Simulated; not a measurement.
**Field gradients at the nuclei of PtS**

```yaml
crystal:
  lattice:
    - [3.49446, 0.00000, 0.00000]
    - [0.00000, 3.49446, 0.00000]
    - [0.00000, 0.00000, 6.11629]
  atoms:
    - { symbol: Pt, position: [0.50000, 0.00000, 0.50000] }
    - { symbol: Pt, position: [0.00000, 0.50000, 0.00000] }
    - { symbol: S, position: [0.00000, 0.00000, 0.75000] }
    - { symbol: S, position: [0.00000, 0.00000, 0.25000] }
```

Atoms are numbered in the order listed.

Structure from Materials Project entry mp-288 (possibly hypothetical), not relaxed further.

Methods: DFT, r2SCAN, all-electron PAW with datasets made for the crystal, scalar-relativistic; DFT, r2SCAN, PAW with the program's default frozen-core files, scalar-relativistic.

For the crystal-made all-electron datasets (AE datasets): a Γ-centred 8×8×5 k mesh, Fermi–Dirac smearing of 0.01 eV, cutoff 300 eV (chosen by the program for this cell), no spin polarisation. PAW takes a cutoff of 500 eV at this cell (files made with PBE, cores remade for this functional). The runs share mesh, smearing and spin set-up.

Spin–orbit coupling is left out, which moves gradients at and beside heavy atoms by some per cent and at worst by a factor of two.

Vzz is the principal value of largest size of the traceless field-gradient tensor, in 10²¹ V/m², and η = (Vxx − Vyy)/Vzz with |Vzz| ≥ |Vyy| ≥ |Vxx|.

| site | site symmetry | Vzz (η), AE datasets | Vzz (η), PAW |
| --- | --- | --- | --- |
| Pt1 | mmm. | ? | ? |
| S3 | -4m2 | 2.53 (η = 0.00) | 2.53 (η = 0.00) |

(1) What belongs in the row "Pt1", column "Vzz (η), AE datasets"?

(2) Fill in "Vzz (η), PAW" for the row "Pt1".

(3) Taking Q(S-33) = -0.0678 b, what quadrupole coupling constant follows at S3 from AE datasets?

## Answers

(1) 14.02 (η = 0.67).

(2) 12.18 (η = 0.76).

(3) Cq = eQVzz/h = 24.180 MHz × -0.0678 × (2.53) = -4.15 MHz.

Of two timed runs behind this (inputs of 4 atoms), the shorter needed 81 s of wall time and the longer 86 s, on one thread (processor not recorded). Launch command: `dft run input.yaml --threads 1 --pin off --max-ram 3072MiB --backend cpu --events-out ev --progress --plain --runs-dir out`. The program was a development build.
